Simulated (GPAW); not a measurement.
# AlAs (F-43m) in GPAW: further runs, part 2 of 2

GPAW 26.7.0. The steps go on from the part before.

### 5 Equation of state, BLYP+D3(BJ)

run.py

```python
from ase.calculators.mixing import SumCalculator
from ase.eos import EquationOfState
from ase.io import Trajectory, read
from ase.units import GPa
from dftd3.ase import DFTD3
from gpaw import GPAW, PW, setup_paths

setup_paths.insert(0, '.')

atoms = read('AlAs.xyz')

traj = Trajectory('eos.traj', 'w')
volumes, energies = [], []
for x in [0.94, 0.96, 0.98, 1.0, 1.02, 1.04, 1.06]:
    a = atoms.copy()
    a.set_cell(atoms.cell * x**(1 / 3), scale_atoms=True)
    calc = GPAW(mode=PW(600),
                xc='BLYP',
                kpts={'size': (8, 8, 8), 'gamma': True},
                occupations={'name': 'fermi-dirac', 'width': 0.05},
                nbands=11,
                convergence={'density': 1e-05, 'energy': 1e-05},
                eigensolver='davidson',
                maxiter=150,
                txt=f'eos-{x:.2f}.txt')
    a.calc = SumCalculator([calc, DFTD3(method='blyp', damping='d3bj')])
    energies.append(a.get_potential_energy())
    volumes.append(a.get_volume())
    p = -a.get_stress()[:3].mean() / GPa
    calc.write(f'eos-{x:.2f}.gpw')
    traj.write(a)
    print(f'{x:.2f} {volumes[-1]:10.4f} A^3 {energies[-1]:14.6f} eV {p:9.3f} GPa', flush=True)

v0, e0, B = EquationOfState(volumes, energies, eos='birchmurnaghan').fit()
print(f'V0 = {v0:.4f} A^3, E0 = {e0:.6f} eV, B0 = {B / GPa:.2f} GPa')
```

AlAs.xyz

```xyz
2
Lattice="0.0000000000 2.8304000000 2.8304000000 2.8304000000 0.0000000000 2.8304000000 2.8304000000 2.8304000000 0.0000000000" Properties=species:S:1:pos:R:3 pbc="T T T"
As     4.2456000000      4.2456000000      4.2456000000
Al     0.0000000000      0.0000000000      0.0000000000
```

On the command line:

```
> gpaw-setup -f BLYP Al As
> OMP_NUM_THREADS=1 python run.py
```

It converged, with:

| Quantity | Value |
| --- | --- |
| Equilibrium volume | 22.48 Å³/atom |
| Bulk modulus | 75 GPa |
| Pressure derivative of the bulk modulus | 4.4 |

Energy against volume, from the lowest point:
```csv
volume (Å³/atom),energy (meV/atom)
21.314,15.01
21.768,5.13
22.221,0.29
22.675,0.00
23.128,3.77
23.582,11.18
24.035,21.87
```

### 6 Band structure, mBEEF, spin-orbit coupling, no magnetisation

run.py

```python
import numpy as np
from ase.dft.bandgap import bandgap
from ase.io import write
from ase.spacegroup import crystal
from ase.units import GPa
from gpaw import GPAW, PW
from gpaw.spinorbit import soc_eigenstates

# As 4c
# Al 4a
atoms = crystal(['As', 'Al'],
                basis=[[0.25, 0.25, 0.25],
                       [0.0, 0.0, 0.0]],
                spacegroup=216, setting=1,  # F-43m
                cellpar=[5.6608, 5.6608, 5.6608, 90.0, 90.0, 90.0],
                primitive_cell=True)

calc = GPAW(mode=PW(600),
            xc='mBEEF',
            kpts={'size': (8, 8, 8), 'gamma': True},
            occupations={'name': 'fermi-dirac', 'width': 0.05},
            nbands=11,
            convergence={'density': 1e-05, 'energy': 1e-05},
            maxiter=150,
            txt='gpaw.txt')
atoms.calc = calc
energy = atoms.get_potential_energy()
forces = atoms.get_forces()
stress = atoms.get_stress()
calc.write('gs.gpw')
write('result.traj', atoms)
print(f'Energy: {energy:.6f} eV')
print('Forces (eV/A):')
print(forces.round(4))
print('Stress (GPa):', (stress / GPa).round(3))
print('Fermi level:', round(calc.get_fermi_level(), 4), 'eV')
print(f'Gap: {bandgap(calc)[0]:.4f} eV, direct: {bandgap(calc, direct=True)[0]:.4f} eV')

path = atoms.cell.bandpath('GXWKGLUWLK,UX', npoints=100, eps=1e-4)
bs_calc = calc.fixed_density(kpts=path, symmetry='off', nbands=21,
                             convergence={'bands': 'CBM+6.0', 'eigenstates': 1e-6}, txt='bands.txt')
bs = bs_calc.band_structure()
bs.write('bs.json')
print(f'Gap on the path: {bandgap(bs_calc)[0]:.4f} eV')

soc = soc_eigenstates(bs_calc, theta=90, phi=0, ignore_xc_potential=True)
np.savetxt('soc_bands.dat', soc.eigenvalues(), fmt='%.4f')
mesh = soc_eigenstates('gs.gpw', theta=90, phi=0, ignore_xc_potential=True)
np.savetxt('soc_mesh.dat', mesh.eigenvalues(), fmt='%.4f')
print('Fermi level with spin-orbit coupling:', round(mesh.fermi_level, 4), 'eV')
```

Potentials or basis: GPAW PAW data sets (gpaw-data 1.2.1), pw.

On the command line:

```
> OMP_NUM_THREADS=1 python run.py
```

gpaw.txt:

```text
__  _  _
 | _ |_)|_||  |
 |__||  | ||/\| - 26.7.0

Input parameters:
  mode=PW(ecut=600.0),
  convergence={'density': 1e-05, 'energy': 1e-05},
  kpts=MonkhorstPack(size=(8, 8, 8), gamma=True),
  maxiter=150,
  nbands=11,
  occupations=Occupations(name='fermi-dirac', width=0.05),
  xc=XC(name='mBEEF')

Diagonalizing LCAO Hamiltonian
Converting LCAO to pw mode

           As

       Al

Atoms  # Å, Bohr magnetons
|   | symbol |        x |        y |        z |    initial magnetic moments |
|---|--------|----------|----------|----------|-----------------------------|
| 0 |     As | 1.415200 | 1.415200 | 1.415200 | ( 0.0000,  0.0000,  0.0000) |
| 1 |     Al | 0.000000 | 0.000000 | 0.000000 | ( 0.0000,  0.0000,  0.0000) |

Unit cell  # Å
| periodic |        x |        y |        z |  lengths |    angles |
|----------|----------|----------|----------|----------|-----------|
|      yes | 0.000000 | 2.830400 | 2.830400 | 4.002790 | 60.000000 |
|      yes | 2.830400 | 0.000000 | 2.830400 | 4.002790 | 60.000000 |
|      yes | 2.830400 | 2.830400 | 0.000000 | 4.002790 | 60.000000 |

Number of symmetries: 24
Symmetry operations  # r_c * U_cc + t_c -> r_c
|    | kind |            matrix            |
|----|------|------------------------------|
|  0 |  E   |  1, 0, 0,  0, 1, 0,  0, 0, 1 |
|  1 |  σ   |  1, 0, 0,  0, 0, 1,  0, 1, 0 |
|  2 |  σ   |  1, 0,-1,  0, 1,-1,  0, 0,-1 |
|  3 |  C3  |  1, 0,-1,  0, 0,-1,  0, 1,-1 |
|  4 |  C3  |  1,-1, 0,  0,-1, 1,  0,-1, 0 |
|  5 |  σ   |  1,-1, 0,  0,-1, 0,  0,-1, 1 |
|  6 |  σ   |  0, 1, 0,  1, 0, 0,  0, 0, 1 |
|  7 |  C3  |  0, 1, 0,  0, 0, 1,  1, 0, 0 |
|  8 |  C2  |  0, 1,-1,  1, 0,-1,  0, 0,-1 |
|  9 |  S4  |  0, 1,-1,  0, 0,-1,  1, 0,-1 |
[... 153 lines left out ...]
|iter:   6| |  -99.246398 | -1.50 | -1.46 |
|iter:   7| |  -99.229591 | -2.63 | -1.42 |
|iter:   8| |  -99.231612 | -3.97 | -1.88 |
|iter:   9| |  -99.231606 | -3.77 | -2.00 |
|iter:  10| |  -99.231823 | -4.72 | -2.68 |
|iter:  11| |  -99.231844 | -5.67 | -3.38 |
|iter:  12| |  -99.231845c| -6.79 | -3.64 |
|iter:  13| |  -99.231844c| -7.33 | -3.72 |
|iter:  14| |  -99.231844c| -8.43c| -4.44 |
|iter:  15| |  -99.231844c| -7.96c| -5.00c|

Converged in 15 steps
Energy contributions relative to reference atoms: (reference = -68106.396865)

Energy contributions:
  Kinetic:          21.473620
  Coulomb:         -18.669561
  Zero:             -0.050891
  External:          0.000000
  Xc:             -101.985013
  Entropy:          -0.000000
  Spinorbit:         0.000000
  ----------------------------
  Free energy:     -99.231844
  Extrapolated:    -99.231844

dipole moment: (-12.865119, -12.865119, -12.865119)  # |e|*Ang

Fermi level: 4.873
Eigenvalues  # (at kpt = [0.000, 0.000, 0.000])
| band index |      eig [eV] | occ [0-2] |
|------------|---------------|-----------|
|          0 |        -8.380 |     2.000 |
|          1 |         3.797 |     2.000 |
|          2 |         3.797 |     2.000 |
|          3 |         3.797 |     2.000 |
|          4 |         6.621 |     0.000 |
|          5 |         8.557 |     0.000 |
|          6 |         8.557 |     0.000 |
|          7 |         8.557 |     0.000 |
|          8 |        13.370 |     0.000 |
|          9 |        13.370 |     0.000 |
|         10 |        13.854 |     0.000 |

Gap: 2.015 eV
Transition (v -> c):
  (s=0, k=0, n=3, [0.00, 0.00, 0.00]) -> (s=0, k=24, n=4, [0.50, 0.50, 0.00])
Direct/indirect transitions are different
Direct gap: 2.824 eV
Transition at: (s=0, k=0, n=3, [0.00, 0.00, 0.00])

Forces  # eV/Ang
|       x |        y |        z |
|---------|----------|----------|
| 0.00000 |  0.00000 |  0.00000 |  # As   0
| 0.00000 | -0.00000 | -0.00000 |  # Al   1

Stress tensor  # eV/Ang^3
|         x |         y |         z |
|-----------|-----------|-----------|
| -0.004389 | -0.000000 | -0.000000 |
| -0.000000 | -0.004389 |  0.000000 |
| -0.000000 |  0.000000 | -0.004389 |

# Writing to gs.gpw (mode='')
```

stdout:

```text
Energy: -99.231844 eV
Forces (eV/A):
[[ 0.  0.  0.]
 [ 0. -0. -0.]]
Stress (GPa): [-0.703 -0.703 -0.703  0.    -0.    -0.   ]
Fermi level: 4.8732 eV
Gap: 2.0149 eV, direct: 2.8235 eV
Gap on the path: 2.0149 eV
Fermi level with spin-orbit coupling: 4.8551 eV
```

bands.txt:

```text
Diagonalizing LCAO Hamiltonian
Converting LCAO to pw mode
convergence criteria:
- Maximum integral of absolute [eigenst]ate change: 1e-06 eV^2 / valence electron
maximum number of iterations: 150

SCF iterations
|iter     | |      energy | eigst |  dens |
|---------|-|-------------|-------|-------|
|iter:   1| |             | +0.70 |       |
[... 104 lines left out ...]
         [0.375     , 0.375     , 0.75      ],
         [0.625     , 0.25      , 0.625     ],
         [0.60416667, 0.20833333, 0.60416667],
         [0.58333333, 0.16666667, 0.58333333],
         [0.5625    , 0.125     , 0.5625    ],
         [0.54166667, 0.08333333, 0.54166667],
         [0.52083333, 0.04166667, 0.52083333],
         [0.5       , 0.        , 0.5       ]])),
  maxiter=150,
  nbands=21,
  occupations=Occupations(name='fermi-dirac', width=0.05),
  symmetry=Symmetry(point_group=False, time_reversal=False),
  xc=XC(name='mBEEF')
```

Results:

- Free energy: -99.2318 eV
- Pressure: 0.7 GPa
- Band gap on the k mesh: 1.91 eV, indirect (least direct gap 2.72 eV)
- Band gap along the path: 1.91 eV, indirect (least direct gap 2.72 eV)

Levels at the corners of the path, in eV from the valence-band top:
```
point  band 6  band 7  band 8  band 9  band 10  band 11
    Γ    0.00    0.00    0.00    2.72     2.72     4.64
    X   -2.36   -2.23   -2.23    1.91     1.91     2.78
    W   -3.17   -2.88   -2.87    4.80     4.80     6.16
    K   -3.42   -1.92   -1.91    2.72     2.73     5.45
    Γ    0.00    0.00    0.00    2.72     2.72     4.64
    L   -1.03   -0.85   -0.85    2.67     2.67     5.10
    U   -3.42   -1.92   -1.91    2.72     2.73     5.45
    W   -3.17   -2.88   -2.87    4.80     4.80     6.16
    L   -1.03   -0.85   -0.85    2.67     2.67     5.10
    K   -3.42   -1.92   -1.91    2.72     2.73     5.45
    U   -3.42   -1.92   -1.91    2.72     2.73     5.45
    X   -2.36   -2.23   -2.23    1.91     1.91     2.78
```

Caveat: spin-orbit coupling was added after a scalar SCF, so levels and gaps hold it while energy, forces, pressure and moments don't; this program's spin-orbit splittings come out too wide for heavy elements; the PAW data sets were made with another functional, which shifts forces and pressure a little.

### 7 Overview

```csv
task,level,potentials or basis,spin,band path,band points,spin axis theta (degrees),spin axis phi (degrees),eigensolver,gap on the mesh (eV),pressure (GPa),V0 of scaled cells (Å³/atom),B0 (GPa)
equation of state,revPBE+D3(BJ),"the program's PAW data sets (release 1.2.1) made for this functional, pw",off,-,-,-,-,-,-,-,22.47,76
band structure,PBEsol,"PAW data sets generated in the run's folder for this functional, pw","SOC, no magnetisation","GXWKGLUWLK,UX",60,0,0,-,1.22,0.9,-,-
equation of state,PBEsol+D3,"PAW data sets generated in the run's folder for this functional, pw",off,-,-,-,-,-,-,-,22.59,75
equation of state,BLYP+D3(BJ),"PAW data sets generated in the run's folder for this functional, pw",off,-,-,-,-,davidson,-,-,22.48,75
band structure,mBEEF,"GPAW PAW data sets (gpaw-data 1.2.1), pw","SOC, no magnetisation","GXWKGLUWLK,UX",100,90,0,-,1.91,0.7,-,-
```

Alike in all rows: cell as given; k mesh 8 × 8 × 8; cutoff (eV) 600; smearing fermi-dirac 0.05 eV.

Caveats: spin-orbit coupling was added after a scalar SCF, so levels and gaps hold it while energy, forces, pressure and moments don't (some runs); this program's spin-orbit splittings come out too wide for heavy elements (some runs); the PAW data sets were made with another functional, which shifts forces and pressure a little (some runs).

Total energies depend on the potentials used, so only differences within one code and one set of settings carry meaning.
